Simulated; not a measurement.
How much do the gradients of K2S with Br replacing S depend on the method?

Cell: a supercell of K2S (antifluorite type, Fm-3m) built from a computed structure from the Materials Project (it need not be an observed phase), with the ions relaxed around the defect (PBE).

```cif
data_K16S7Br
_symmetry_space_group_name_H-M 'Fm-3m'
_symmetry_Int_Tables_number 225
_cell_length_a 14.8278
_cell_length_b 14.8278
_cell_length_c 14.8278
_cell_angle_alpha 90.000
_cell_angle_beta 90.000
_cell_angle_gamma 90.000
loop_
_atom_site_label
_atom_site_type_symbol
_atom_site_symmetry_multiplicity
_atom_site_Wyckoff_symbol
_atom_site_fract_x
_atom_site_fract_y
_atom_site_fract_z
K1 K 32 f 0.3772 0.3772 0.3772
K4 K 32 f 0.8678 0.6322 0.6322
Br Br 4 a 0.0000 0.0000 0.0000
S18 S 24 d 0.2500 0.2500 0.0000
S24 S 4 b 0.5000 0.5000 0.5000
```

One atom of each set is listed; the run and its k-mesh use a cell of 24 atoms with edges of 10.48, 10.48, 10.48 Å.

First run. Computed with an electronic-structure code: DFT, PBE, plane waves and PAW, scalar-relativistic, 420 eV cutoff, Γ-centred 2×2×2 k-points, Fermi–Dirac smearing 0.01 eV, cell charge +1.

```json
{"site": "K1", "V_zz (10²¹ V/m²)": "-0.29", "η": "0.00"}
{"site": "K4", "V_zz (10²¹ V/m²)": "2.29", "η": "0.00"}
{"site": "Br", "V_zz (10²¹ V/m²)": "0.00", "η": "–"}
{"site": "S18", "V_zz (10²¹ V/m²)": "-0.100", "η": "0.05"}
```

Second run. The same atoms and settings, except that the functional is r2SCAN and the cutoff is 500 eV.

(1) Given the first result, estimate the second.

Answers

(1) 

| site | V_zz | η | change of V_zz |
| --- | --- | --- | --- |
| K1 | -0.30 | 0.00 | -0.01 |
| K4 | 2.39 | 0.00 | +0.10 |
| Br | 0.00 | – | 0.00 |
| S18 | 0.058 | 0.22 | – |

The largest change of V_zz along a kept axis is on K4, from 2.29 to 2.39. In per cent, |V_zz| changes by +4 on K (all sites that start above 0.5). On S18 the largest principal value lies along another axis in the second run, so the two V_zz can't be compared directly. Other sites without a gradient aren't listed.

The defect repeats with the cell of 24 atoms, so it feels its images: sites between two images don't show the values beside a lone defect, and zeros or small values of η there can come from the images' arrangement. The relaxation keeps the site symmetry m-3m of the start, so the impurity can't leave its site; a start off the site could end lower. A uniform background compensates the cell's charge.

Of two timed runs behind this (inputs of 24 atoms), the shorter took 28 s of wall time and the longer 38 s, on one thread of Intel Xeon 6975P-C (Granite Rapids). Launch command: `dft run input.yaml --threads 1 --pin off --max-ram 3072MiB --backend cpu --events-out ev --progress --plain --runs-dir out`. The hosts were shared, and the program was a development build.
